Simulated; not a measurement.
**Run on GdMg₃ (Fm-3m) — total moment held at 5.03 μB**

Theory: DFT, PBE, all-electron LAPW, scalar-relativistic.

Command: `dft run input.yaml --threads 2 --pin off --max-ram 6144MiB --backend cpu --events-out ev --progress --plain --runs-dir out`

```yaml
crystal:
  lattice:
    - [0.0, 3.655, 3.655]
    - [3.655, 0.0, 3.655]
    - [3.655, 3.655, 0.0]
  atoms:
    - { symbol: Gd, position: [0.0, 0.0, 0.0], spin: 5.03 }
    - { symbol: Mg, position: [0.5, 0.5, 0.5] }
    - { symbol: Mg, position: [0.25, 0.25, 0.25] }
    - { symbol: Mg, position: [0.75, 0.75, 0.75] }
magnetization:
  spin_polarized: true
  initial_magnetization: 5.03
  spin_locking: { lock_magnetization: hard }
kpoints:
  mp_grid: { grid: [6, 6, 6] }
scf:
  occupations: { method: fermi_dirac, width: 0.03 }
hamiltonian:
  xc: pbe
  pseudopotentials: { kind: all_electron, lapw: { basis_error: 0.001 } }
output:
  forces: true
  stress: true
  eigenvalues: false
```

Log:

```
Warning: where an SCF of this run starts from atoms to list the orders of its open shells, Gd (site 0, from 0) starts with 7.00 μB on its 4f shell, in the place of the 5.03 μB that the deck gives it: an open f shell starts with all that it can hold by Hund's first rule. To start from spheres of the given moment, type scf.initial_density.shell_occupations: []
settings of this run that can trade accuracy for cost: output.eigenvalues: false. Do not mix this run's numbers with those of runs without the same settings; the input reference describes each key
LAPW: plane waves up to 6.456 Å⁻¹, error target 1.0e-3 eV per atom; small_component_spin mean_spin; Mg in spheres of 1.388 Å, 10 of its electrons in bands, Dirac shells []; Gd in spheres of 1.777 Å, 28 of its electrons in bands, Dirac shells [] (how accurate: hamiltonian.pseudopotentials.lapw.basis_error, Limitations)
Engine: dft
Pseudopotentials: kind: all_electron
Pseudopotential: Gd, LAPW, valence charge 28, lapw/all_electron/scalar/gaussian/Gd, Koelling and Harmon's equation, gaussian nucleus
Pseudopotential: Mg, LAPW, valence charge 10, lapw/all_electron/scalar/gaussian/Mg, Koelling and Harmon's equation, gaussian nucleus
Functional definition: PBE
  parameter kappa = 0.804
  parameter beta = 0.06672455060314922
  exchange = pbe_x(kappa = kappa, mu = beta*pi^2/3)
  correlation = pbe_c(beta = beta)
Crystal: 4 atoms, lattice volume = 97.654 Å³
Basis set: ecut = 158.8042864123709 eV, 459 PW (Γ), exchange–correlation at level 2
Bands: 38, of which v1, the nominal top of the filled ones, is band 29 counted from 1 (28 counted from 0)
Symmetry: 48 space group operations
Space group: Fm-3m (ITA 225), of the structure as read, at distance tolerance 4.6e-5 Å
Magnetic group: BNS 225.116 (UNI 1618), of the structure as read, at distance tolerance 4.6e-5 Å
k-points: 16 of 216
Non-local potential: Gd, projectors of the file, none
Non-local potential: Mg, projectors of the file, none
Initial density: superposition of atomic densities (chi_scale 0.1, normalization cell)
Starting moments: Σ|m| = 5.03 μB on 1 of 4 sites
Initial wavefunctions: plane waves of lowest kinetic energy (no species holds an atomic orbital)
Functional: x = pbe(κ = 0.804, μ = 0.2195149727645171), c = pbe(β = 0.06672455060314922)
iter 1 solved again at ethr=3.85e-4 eV; its pass at ethr=1.00e-1 eV (dr2=2.23e-1 eV) is discarded
SCF iter   1: F=—  HF=-323046.563256 eV  |F-HF|=—  |Δ(HF+E_count)|=         —  Δρ=1.27e-2 (↑1.10e-2 ↓1.27e-2)  dr2=2.24e-1  dr2_m=9.84e-2  M=5.030 μB ∫|m|=8.149 μB  β_m=0.30  ethr=3.85e-4  ⟨swp⟩=2.3  Hψ=8082  notcnv=0
preconditioner: auto → Kerker (q_TF=auto, 2.501 Å⁻¹)  [metal: Δε(μ)=0.014 eV  Ē_g=4.872 eV  σ=0.030 eV  W_gap=0.12  n_scr=26 (ndim 8)  ℏωp=15.0 eV  f_vac=0.000  D(μ)=5.36/eV (n_scr^D=58)]
spin=Collinear: Kerker preconditioning applied to the charge; magnetization (m = ρ↑ − ρ↓) channel mixes plain (no charge-response kernel on spin).
SCF iter   2: F=—  HF=-323046.674868 eV  |F-HF|=—  |Δ(HF+E_count)|=   1.12e-1  Δρ=8.89e-3 (↑7.95e-3 ↓8.89e-3)  dr2=1.05e-1  dr2_m=4.71e-2  M=5.030 μB ∫|m|=8.222 μB  β_m=0.42  ethr=3.85e-4  ⟨swp⟩=2.0  Hψ=3745  notcnv=0
SCF iter   3: F=—  HF=-323046.839219 eV  |F-HF|=—  |Δ(HF+E_count)|=   1.64e-1  Δρ=4.85e-3 (↑3.89e-3 ↓4.85e-3)  dr2=6.47e-2  dr2_m=9.57e-3  M=5.030 μB ∫|m|=8.175 μB  β_m=0.42  ethr=1.81e-4  ⟨swp⟩=2.5  Hψ=3767  notcnv=0
SCF iter   4: F=—  HF=-323046.943879 eV  |F-HF|=—  |Δ(HF+E_count)|=   1.05e-1  Δρ=1.55e-3 (↑1.27e-3 ↓1.55e-3)  dr2=1.39e-2  dr2_m=7.92e-5  M=5.030 μB ∫|m|=8.141 μB  β_m=0.71  ethr=1.12e-4  ⟨swp⟩=2.4  Hψ=3726  notcnv=0
SCF iter   5: F=—  HF=-323046.975710 eV  |F-HF|=—  |Δ(HF+E_count)|=         —  Δρ=9.08e-4 (↑8.35e-4 ↓9.08e-4)  dr2=4.80e-3  dr2_m=4.90e-5  M=5.030 μB ∫|m|=8.109 μB  β_m=0.86  ethr=2.39e-5  ⟨swp⟩=2.4  Hψ=3620  notcnv=0
the basis was enlarged: its passes take 198.5 KiB over the memory plan, 2 of 2 planned eigensolver slots
iter 6 solved again at ethr=6.87e-7 eV; its pass at ethr=8.28e-6 eV (dr2=3.98e-4 eV) is discarded
SCF iter   6: F=—  HF=-323047.006901 eV  |F-HF|=—  |Δ(HF+E_count)|=   3.12e-2  Δρ=3.75e-4 (↑1.03e-4 ↓3.75e-4)  dr2=3.97e-4  dr2_m=2.79e-5  M=5.030 μB ∫|m|=8.047 μB  β_m=0.81  ethr=6.87e-7  ⟨swp⟩=2.0  Hψ=6159  notcnv=0
SCF iter   7: F=—  HF=-323047.010285 eV  |F-HF|=—  |Δ(HF+E_count)|=   3.38e-3  Δρ=3.01e-4 (↑3.28e-5 ↓3.01e-4)  dr2=2.09e-4  dr2_m=1.90e-5  M=5.030 μB ∫|m|=8.037 μB  β_m=0.90  ethr=6.84e-7  ⟨swp⟩=3.0  Hψ=3658  notcnv=0
SCF iter   8: F=—  HF=-323047.015099 eV  |F-HF|=—  |Δ(HF+E_count)|=   4.81e-3  Δρ=1.62e-4 (↑5.04e-5 ↓1.62e-4)  dr2=4.92e-5  dr2_m=6.40e-6  M=5.030 μB ∫|m|=8.020 μB  β_m=0.95  ethr=3.60e-7  ⟨swp⟩=3.0  Hψ=3766  notcnv=0
SCF iter   9: F=—  HF=-323047.018352 eV  |F-HF|=—  |Δ(HF+E_count)|=   3.25e-3  Δρ=6.26e-5 (↑4.88e-5 ↓6.26e-5)  dr2=1.17e-5  dr2_m=1.01e-6  M=5.030 μB ∫|m|=7.994 μB  β_m=0.94  ethr=8.48e-8  ⟨swp⟩=3.1  Hψ=3887  notcnv=0
SCF iter  10: F=—  HF=-323047.018535 eV  |F-HF|=—  |Δ(HF+E_count)|=   1.82e-4  Δρ=2.48e-5 (↑2.08e-5 ↓2.48e-5)  dr2=1.41e-6  dr2_m=1.67e-7  M=5.030 μB ∫|m|=7.987 μB  β_m=0.91  ethr=2.02e-8  ⟨swp⟩=3.0  Hψ=3788  notcnv=0
SCF iter  11: F=—  HF=-323047.018534 eV  |F-HF|=—  |Δ(HF+E_count)|=   2.77e-7  Δρ=8.63e-6 (↑6.19e-6 ↓8.63e-6)  dr2=2.34e-7  dr2_m=1.23e-8  M=5.030 μB ∫|m|=7.985 μB  β_m=0.96  ethr=2.43e-9  ⟨swp⟩=3.1  Hψ=3759  notcnv=0
SCF iter  12: F=—  HF=-323047.018537 eV  |F-HF|=—  |Δ(HF+E_count)|=   2.48e-6  Δρ=2.56e-6 (↑2.56e-6 ↓2.44e-6)  dr2=4.75e-8  dr2_m=6.04e-10  M=5.030 μB ∫|m|=7.985 μB  β_m=0.98  ethr=4.04e-10  ⟨swp⟩=3.0  Hψ=3706  notcnv=0
SCF iter  13: F=—  HF=-323047.018537 eV  |F-HF|=—  |Δ(HF+E_count)|=   2.60e-7  Δρ=7.12e-7 (↑6.87e-7 ↓7.12e-7)  dr2=4.95e-9  dr2_m=1.94e-11  M=5.030 μB ∫|m|=7.986 μB  β_m=0.99  ethr=8.20e-11  ⟨swp⟩=3.0  Hψ=3654  notcnv=0
SCF iter  14: F=-323047.018537 eV  HF=-323047.018537 eV  |F-HF|=1.59e-8  |Δ(HF+E_count)|=   5.59e-9  Δρ=7.93e-7 (↑5.22e-7 ↓7.93e-7)  dr2=5.50e-9  dr2_m=2.49e-11  M=5.030 μB ∫|m|=7.986 μB  ethr=8.54e-12  ⟨swp⟩=2.0  Hψ=3492  notcnv=0
SCF 1 converged in 14 iterations: F = -323047.018537 eV  dr2 = 5.50e-9
SCF converged after 14 iterations
Stability checked in part: among states of this total moment the steps that led to this state did not find it unstable. No probe was made; neither looks for a lower state of another moment (fixed_total_moment; see scf.lower_state_search)
Magnetization: 5.0300 μB (31.5150 up, 26.4850 down)
Absolute magnetization: 7.9855 μB (∫|ρ↑−ρ↓|)
Spin contamination: 1.6557 ħ² per cell (⟨S²⟩ above its minimum at these occupations)
Per-site moments (μB) at R_I (Å): [(6.275145637259207, 1.7773650431016623), (-0.125647013379945, 1.3879577605634748), (-0.17810573162378418, 1.3879577605634748), (-0.17810573162378418, 1.3879577605634748)]
Free energy (F): -323047.018537 eV
Harris-Foulkes:  -323047.018537 eV  (|F-HF|=1.59e-8)
Internal energy: -323047.002887 eV  (E = F + TS)
E sigma→0 (E₀):  -323047.010712 eV
Entropy (-TS):   -0.015651 eV (-3.913 meV/atom)
Fermi energy:    8.716450 (↑ 8.090847, ↓ 9.342052) eV
--- Per-component energies (eV) ---
  E_band       = -2374.380215
  E_kinetic    = 349750.630489
  E_xc         = -8149.557875
  E_electrostatic = -664648.075501  (all electrons and nuclei)
  E_smearing   = -0.015651  (= −TS)
  E_closure    = 0.000000  (closes the sum)
  E_atoms      = -323028.847103  (free atoms, spherical and without spin; not in F)
  Σ components = -323047.018537   (vs F -323047.018537, Δ=0.00e0)
  Basis errors (estimates in eV, not in F): energy 3.9e-4 per atom: plane waves 2.9e-4 (1.6e-4 summed), levels above the bands 4.0e-21, relativity 6.5e-8, radial functions 9.1e-5, core shells 3.9e-7; eigenvalues (radial functions only) 1.8e-6; not estimated: angular momenta, meshes, grids; target (lapw.basis_error) 1.0e-3; muffin-tin radii Mg 1.388 Å, Gd 1.777 Å
--- Forces (eV/Å), atoms counted from 1 ---
  atom   1  Gd     0.00000000    -0.00000000    -0.00000000
  atom   2  Mg    -0.00000000    -0.00000000    -0.00000000
  atom   3  Mg    -0.00000000     0.00000000     0.00000000
  atom   4  Mg    -0.00000000     0.00000000    -0.00000000
  max |Σ_I F_I| component: 2.89e-19 eV/Å
--- Stress (GPa, compression-positive) ---
        1.939334       0.000000       0.000000
        0.000000       1.939334      -0.000000
        0.000000      -0.000000       1.939334
  P = ⅓ Tr σ = 1.9393 GPa (19.393 kbar)
settings of this run that can trade accuracy for cost: output.eigenvalues: false. Do not mix this run's numbers with those of runs without the same settings; the input reference describes each key
```

Site moments (μB): Gd1 6.28, Mg2 -0.13, Mg3 -0.18, Mg4 -0.18. Cell moment 5.03 μB.

The magnetic group in the log treats spin as a scalar label, without spin–orbit coupling.

Without U a semilocal functional puts the f levels too near the Fermi level, which can change moments and the order of magnetic states; site and cell moments are spin moments. Spin–orbit coupling is left out although heavy atoms are present. With open f shells a run can end in a state that isn't the lowest. The magnetic state is the one that this cell and start allow. It needn't be the compound's measured order, which may need a larger cell or be absent.

It took 8 s on 2 threads of Intel(R) Xeon(R) 6975P-C (Granite Rapids) (shared host), peak memory 0.5 GiB.
